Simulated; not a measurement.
KF + MgF₂ → KMgF₃

All three solids are relaxed on PAW files, and every method takes those cells: KMgF₃ in Pm-3m, a = 4.05 Å, b = 4.05 Å, c = 4.05 Å, α = 90.00°, β = 90.00°, γ = 90.00°, 6×6×6 k mesh, smearing 0.02 eV; KF in Pm-3m, a = 3.26 Å, b = 3.26 Å, c = 3.26 Å, α = 90.00°, β = 90.00°, γ = 90.00°, 9×9×9 k mesh, smearing 0.02 eV; MgF₂ in P4_2/mnm, a = 4.70 Å, b = 4.70 Å, c = 3.09 Å, α = 90.00°, β = 90.00°, γ = 90.00°, 5×5×8 k mesh, smearing 0.02 eV.

The product's cell, then the reactants':

```
K Mg F
1.0
     4.05419    0.00000    0.00000
     0.00000    4.05419    0.00000
     0.00000    0.00000    4.05419
K Mg F
1 1 3
Direct
  0.50000 0.50000 0.50000
  0.00000 0.00000 0.00000
  0.50000 0.00000 0.00000
  0.00000 0.50000 0.00000
  0.00000 0.00000 0.50000
```

```xyz
2
Lattice="3.2590 0.0000 0.0000 0.0000 3.2590 0.0000 0.0000 0.0000 3.2590" Properties=species:S:1:pos:R:3 pbc="T T T"
K     0.0000    0.0000    0.0000
F     1.6295    1.6295    1.6295
```

```
Mg F
1.0
     4.69595    0.00000    0.00000
     0.00000    4.70042    0.00000
     0.00000    0.00000    3.09288
Mg F
2 4
Cartesian
  2.3480 2.3502 1.5464
  0.0000 0.0000 0.0000
  3.7729 0.9226 1.5464
  0.9231 3.7778 1.5464
  1.4249 1.4276 0.0000
  3.2710 3.2728 0.0000
```

Computed with an electronic-structure code; functional PBE, scalar-relativistic. Settings: no spin polarisation. Methods: LAPW: all electrons, basis error target 0.5 meV/atom; PAW: frozen-core files, cutoff 420 eV; norm-conserving: pseudopotentials, cutoff 1320 eV.

Energies are at zero smearing and zero temperature. The structures come from databases; a reactant may be hypothetical or may itself decompose, and needn't be the lowest polymorph.

The norm-conserving files are those that the library serves for this functional.

Problem. What is the reaction energy per atom of the product, by each method?

Solution. LAPW -117.1 meV/atom; PAW -117.0 meV/atom; norm-conserving -117.2 meV/atom. The product is favoured against these reactants.

Problem. How does the volume change, and what would pressure do?

Solution. It changes by -3.1 %, so pressure favours the product.

Run times: 9 timed runs behind this (inputs of 2 to 6 atoms) took 0.99 to 14 s of wall time each (median 7.4 s), on 2 threads of Intel Xeon Platinum 8488C (Sapphire Rapids). Launch command: `dft run input.yaml --threads 2 --pin off --max-ram 5120MiB --backend cpu --events-out ev --progress --plain --runs-dir out`. The hosts were shared, so the times are rough. The program was a development build.
